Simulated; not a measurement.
# MnB2: what changed settings do, part 2 of 2

Aim: change settings of a sound input for MnB2 at random, sound and unsound, see how each run ends, and step back from each failure until it runs.

DFT PBE, scalar-relativistic, plane waves, PAW for the reference; the trials change it, as their inputs show.

These settings were drawn at random to show what each does; none of the numbers is a converged property of the crystal.

The input of step 2, to which the differences refer:

```yaml
crystal:
  lattice:
    - [3.0050015855, 0.0, 0.0]
    - [-1.5025007928, 2.6024077115, 0.0]
    - [0.0, 0.0, 3.038]
  atoms:
    - { symbol: Mn, position: [0.0, 0.0, 0.0], spin: 4.0 }
    - { symbol: B, position: [0.3333333333, 0.6666666667, 0.5] }
    - { symbol: B, position: [0.6666666667, 0.3333333333, 0.5] }
basis:
  ecutwfc: 420
kpoints:
  mp_grid: { grid: [6, 6, 6] }
hamiltonian:
  xc: pbe
scf:
  occupations: { method: gaussian, width: 0.1 }
  lower_state_search: "off"
output:
  forces: true
  stress: true
  eigenvalues: true
  populations: true
magnetization:
  spin_polarized: true
```

### 6 Trial 3, with the occupations set back

The input, input.yaml:

```yaml
crystal:
  lattice:
    - [3.0050015855, 0.0, 0.0]
    - [-1.5025007928, 2.6024077115, 0.0]
    - [0.0, 0.0, 3.038]
  atoms:
    - { symbol: Mn, position: [0.0, 0.0, 0.0], spin: 2.07 }
    - { symbol: B, position: [0.3333333333, 0.6666666667, 0.5] }
    - { symbol: B, position: [0.6666666667, 0.3333333333, 0.5] }
basis:
  ecutwfc: 420
kpoints:
  mp_grid: { grid: [6, 6, 6] }
hamiltonian:
  xc: revpbe
scf:
  occupations: { method: gaussian, width: 0.1 }
  lower_state_search: "off"
  max_iter: 59
output:
  forces: true
  stress: true
  eigenvalues: true
  populations: true
magnetization:
  spin_polarized: true
```

Started as:

```bash
> dft run input.yaml --threads 1 --pin off --max-ram 1331MiB --backend cpu --events-out ev --progress --plain --runs-dir out
```

Output, cut to the lines that bear on the results:

```text
[...]
SCF converged after 15 iterations
Magnetization: 1.9641 μB (11.4821 up, 9.5179 down)
Absolute magnetization: 2.0918 μB (∫|ρ↑−ρ↓|, with the PAW one-centre terms)
Spin contamination: 0.0397 ħ² per cell (⟨S²⟩ above its minimum at these occupations)
Per-site moments (μB) at R_I (Å): [(1.9105244459924824, 0.9512014329776013), (-0.00911520304031897, 0.7156621206563833), (-0.009115203040318945, 0.7156621206563833)]
Free energy (F): -4216.390252 eV
[...]
E sigma→0 (E₀):  -4216.386069 eV
Entropy (-TS):   -0.008366 eV (-2.789 meV/atom)
Fermi energy:    16.179919 eV
[...]
--- Forces (eV/Å), atoms counted from 1 ---
  atom   1  Mn    -0.00000000     0.00000000     0.00000000
  atom   2  B      0.00000000     0.00000000     0.00000000
  atom   3  B      0.00000000    -0.00000000     0.00000000
[...]
--- Stress (GPa, compression-positive) ---
       -4.716268       0.000000       0.000000
        0.000000      -4.716268       0.000000
        0.000000       0.000000      -9.055185
  P = ⅓ Tr σ = -6.1626 GPa (-61.626 kbar)
--- Band table (eV; the first three rows and the last of 56) ---
  k-point 0 ↑: bands = ["-64.6154", "-33.3929", "-33.2554", "-33.2554", "1.3664", "11.9446", "11.9446", "11.9609", "13.6068", "14.7587", "14.7587", "17.5826", "17.5826", "21.0074", "21.0074", "23.0738"]
[...]
--- Löwdin populations: 3 sites ---
  site symbol       q [e]    m [muB]
     0     Mn     14.1184     2.0233
     1      B      3.4097    -0.0264
     2      B      3.4097    -0.0264
  spilling = 0.002967 (of n_electrons = 21.000000)
```

Run time: 6.6 s. Hardware: 1 thread of an x86-64 CPU, shared host; peak memory 0.31 GiB.

The run converges in 15 SCF iterations on 28 irreducible k-points: pressure -6.16 GPa, no gap on the mesh, cell moment 1.96 μB.

### 7 Trial 4

Changes to input.yaml since step 2:

```diff
@@ -6,3 +6,3 @@
   atoms:
-    - { symbol: Mn, position: [0.0, 0.0, 0.0], spin: 4.0 }
+    - { symbol: Mn, position: [0.0, 0.0, 0.0], spin: 2.07 }
     - { symbol: B, position: [0.3333333333, 0.6666666667, 0.5] }
@@ -12,5 +12,6 @@
 kpoints:
-  mp_grid: { grid: [6, 6, 6] }
+  mp_grid: { grid: [3, 3, 2] }
 hamiltonian:
-  xc: pbe
+  xc: pbesol
+  dispersion: d3bj
 scf:
```

Started as:

```bash
> dft run input.yaml --threads 1 --pin off --max-ram 1331MiB --backend cpu --events-out ev --progress --plain --runs-dir out
```

Output, cut to the lines that bear on the results:

```text
[...]
SCF converged after 12 iterations
Magnetization: 1.8889 μB (11.4444 up, 9.5556 down)
Absolute magnetization: 2.0674 μB (∫|ρ↑−ρ↓|, with the PAW one-centre terms)
Spin contamination: 0.0302 ħ² per cell (⟨S²⟩ above its minimum at these occupations)
Per-site moments (μB) at R_I (Å): [(1.8555560081705988, 0.9512014329776013), (-0.019851883167002392, 0.7156621206563833), (-0.019851883167002354, 0.7156621206563833)]
Free energy (F): -4175.723762 eV
[...]
E sigma→0 (E₀):  -4175.722183 eV
Entropy (-TS):   -0.003159 eV (-1.053 meV/atom)
Fermi energy:    15.956203 eV
[...]
--- Forces (eV/Å), atoms counted from 1 ---
  atom   1  Mn     0.00000000     0.00000000     0.00000000
  atom   2  B     -0.00000000     0.00000000     0.00000000
  atom   3  B      0.00000000    -0.00000000     0.00000000
[...]
--- Stress (GPa, compression-positive) ---
      -21.435408       0.000000       0.000000
        0.000000     -21.435408       0.000000
        0.000000       0.000000     -23.104946
  P = ⅓ Tr σ = -21.9919 GPa (-219.919 kbar)
--- Band table (eV; the first three rows and the last of 12) ---
  k-point 0 ↑: bands = ["-64.3511", "-33.2556", "-33.2556", "-33.1305", "1.2905", "11.7509", "11.7509", "11.8629", "13.4676", "14.6786", "14.6786", "17.4597", "17.4597", "20.8835", "20.8835", "22.9408"]
[...]
--- Löwdin populations: 3 sites ---
  site symbol       q [e]    m [muB]
     0     Mn     14.1634     1.9969
     1      B      3.3875    -0.0512
     2      B      3.3875    -0.0512
  spilling = 0.002935 (of n_electrons = 21.000000)
```

Wall time 2.7 s (1 thread of an x86-64 CPU, shared host); peak memory 0.28 GiB.

The run converges in 12 SCF iterations on 6 irreducible k-points: pressure -21.99 GPa, no gap on the mesh, cell moment 1.89 μB.

### 8 Trial 5

The input, input.yaml:

```yaml
crystal:
  lattice:
    - [3.0039995843, 0.0, 0.0]
    - [-1.5019997922, 2.6015399529, 0.0]
    - [0.0, 0.0, 3.0369869956]
  atoms:
    - { symbol: Mn, position: [0.0, 0.0, 0.0] }
    - { symbol: B, position: [0.3333333333, 0.6666666667, 0.5] }
    - { symbol: B, position: [0.6666666667, 0.3333333333, 0.5] }
basis:
  ecutwfc: 420
kpoints:
  mp_grid: { kspacing: 1.2 }
  band_path: { path: [[0, 0, 0], [0.5, 0, 0], [0.5, 0.5, 0.5]], npoints: 4 }
hamiltonian:
  xc: pbe
scf:
  occupations: { method: fermi_dirac, width: 0.027 }
  mixing: { beta: 0.03, ndim: 3, preconditioner: local_kerker }
  initial_density: { chi_scale: 0, normalization: atom }
  max_iter: 87
output:
  forces: true
  stress: true
  eigenvalues: true
```

Started as:

```bash
> dft run input.yaml --threads 1 --pin off --max-ram 1331MiB --backend cpu --events-out ev --progress --plain --runs-dir out
```

Output, cut to the lines that bear on the results:

```text
[...]
NSCF: frozen V_eff on 9 k-points
SCF converged after 12 iterations
Free energy (F): -4210.980934 eV
[...]
E sigma→0 (E₀):  -4210.971983 eV
Entropy (-TS):   -0.017902 eV (-5.967 meV/atom)
Fermi energy:    15.926242 eV
[...]
--- Forces (eV/Å), atoms counted from 1 ---
  atom   1  Mn     0.00000000    -0.00000000     0.00000000
  atom   2  B     -0.00000000     0.00000000     0.00000000
  atom   3  B      0.00000000    -0.00000000    -0.00000000
[...]
--- Stress (GPa, compression-positive) ---
      -14.300080       0.000000      -0.000000
       -0.000000     -14.300080       0.000000
       -0.000000       0.000000     -20.681341
  P = ⅓ Tr σ = -16.4272 GPa (-164.272 kbar)
--- Band table (eV; the first three rows and the last of 6) ---
  k-point 0: bands = ["-63.5115", "-32.3649", "-32.2191", "-32.2191", "1.3599", "12.3237", "12.3237", "12.8270", "13.5002", "15.4072", "15.4072", "18.0329", "18.0329", "20.9972", "20.9972"]
[...]
```

Wall time 2.3 s (1 thread of an x86-64 CPU, shared host); peak memory 0.26 GiB.

The run converges in 12 SCF iterations on 6 irreducible k-points: energy 169 meV per atom above the reference, pressure -16.43 GPa, no gap on the mesh.

### 9 Trial 6

The input, input.yaml:

```yaml
crystal:
  lattice:
    - [3.0050015855, 0.0, 0.0]
    - [-1.5025007928, 2.6024077115, 0.0]
    - [0.0, 0.0, 3.038]
  atoms:
    - { symbol: Mn, position: [0.0, 0.0, 0.0], spin: 2.07 }
    - { symbol: B, position: [0.3333333333, 0.6666666667, 0.5] }
    - { symbol: B, position: [0.6666666667, 0.3333333333, 0.5] }
basis:
  ecutwfc: 420
  ecutrho_ratio: 12
kpoints:
  mp_grid: { grid: [3, 3, 2] }
hamiltonian:
  xc: pbe
  dispersion: d4
scf:
  occupations: { method: fermi_dirac, width: "0.02 Ry" }
  lower_state_search: "off"
  n_extra_bands: 5
output:
  forces: true
  stress: true
  eigenvalues: true
  populations: true
magnetization:
  spin_polarized: true
```

Started as:

```bash
> dft run input.yaml --threads 1 --pin off --max-ram 1331MiB --backend cpu --events-out ev --progress --plain --runs-dir out
```

Output, cut to the lines that bear on the results:

```text
[...]
SCF converged after 13 iterations
Magnetization: 1.8841 μB (11.4421 up, 9.5579 down)
Absolute magnetization: 2.0812 μB (∫|ρ↑−ρ↓|, with the PAW one-centre terms)
Spin contamination: 0.0381 ħ² per cell (⟨S²⟩ above its minimum at these occupations)
Per-site moments (μB) at R_I (Å): [(1.8671322073142673, 0.9512014329776013), (-0.022537587306776012, 0.7156621206563833), (-0.022537587306775905, 0.7156621206563833)]
Free energy (F): -4212.713858 eV
[...]
E sigma→0 (E₀):  -4212.570122 eV
Entropy (-TS):   -0.287472 eV (-95.824 meV/atom)
Fermi energy:    16.042356 eV
[...]
--- Forces (eV/Å), atoms counted from 1 ---
  atom   1  Mn    -0.00000000     0.00000000     0.00000000
  atom   2  B     -0.00000000     0.00000000     0.00000000
  atom   3  B      0.00000000    -0.00000000     0.00000000
[...]
--- Stress (GPa, compression-positive) ---
      -16.445444       0.000000       0.000000
        0.000000     -16.445444       0.000000
        0.000000       0.000000     -18.346321
  P = ⅓ Tr σ = -17.0791 GPa (-170.791 kbar)
--- Band table (eV; the first three rows and the last of 12) ---
  k-point 0 ↑: bands = ["-64.5512", "-33.3239", "-33.2731", "-33.2731", "1.3752", "11.8804", "11.8804", "11.9250", "13.5708", "14.7281", "14.7281", "17.5487", "17.5487", "20.9852", "20.9852", "23.0392"]
[...]
--- Löwdin populations: 3 sites ---
  site symbol       q [e]    m [muB]
     0     Mn     14.1461     2.0035
     1      B      3.3968    -0.0566
     2      B      3.3968    -0.0566
  spilling = 0.002869 (of n_electrons = 21.000000)
```

It took 5.2 s on 1 thread of an x86-64 CPU, shared host; peak memory 0.33 GiB.

The run converges in 13 SCF iterations on 6 irreducible k-points: pressure -17.08 GPa, no gap on the mesh, cell moment 1.88 μB.

### 10 The trials side by side

The summary covers parts 1 to 2.

| trial | keys drawn | first outcome | set back | last run, energy against the reference (per atom) | its CPU time |
| --- | --- | --- | --- | --- | --- |
| 1 | the charge, the occupations, the functional | converged | none | n/a | 5.4 s |
| 2 | the wavefunction cutoff, the k-points, the mixing, the occupations, the spin settings, the functional | converged | none | n/a | 1.9 s |
| 3 | the occupations, the functional | refused | the occupations | n/a | 6.1 s |
| 4 | the dispersion correction, the k-points, the functional | converged | none | n/a | 2.3 s |
| 5 | the structure, the k-points, the mixing, the occupations, the spin settings, the task | converged | none | 169 meV | 1.8 s |
| 6 | the band count, the dispersion correction, the k-points, the occupations, the density cutoff | converged | none | n/a | 4.7 s |

Of the 6 drawn inputs in this table 5 converged at once. Energies (at zero smearing) are compared only where functional, U, dispersion, potentials, charge, fields and number of atoms are the reference's. These settings were drawn at random to show what each does; none of the numbers is a converged property of the crystal.
